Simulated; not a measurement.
HfBe2:

```
CELL_PARAMETERS angstrom
3.77950 0.00000 0.00000
-1.88975 3.27314 0.00000
0.00000 0.00000 3.16996
ATOMIC_POSITIONS crystal
Hf 0.00000 0.00000 0.00000
Be 0.66667 0.33333 0.50000
Be 0.33333 0.66667 0.50000
```

The cell comes from a database or a generator and needn't be the stable form of this composition.

Program: an electronic-structure code. Alike in all runs: task band structure; potentials or basis all-electron LAPW, scalar-relativistic; no spin polarisation; cell as given; k mesh 8 × 8 × 8; cutoff (eV) 192; smearing fermi-dirac 0.05 eV; basis error allowed 0.002 eV/atom.

Task: Order these runs on this cell by their pressure, lowest first.
A. level r2SCAN
B. level LDA
C. level PBEsol

Result: B (-6.1 GPa), C (-2.4 GPa), A (-0.1 GPa).

Cost: 3 timed runs behind this (inputs of 3 atoms) took 8.7 to 12 s of wall time each, on 2 threads of Arm Neoverse V1. The hosts were shared with other jobs. The program was a development build.
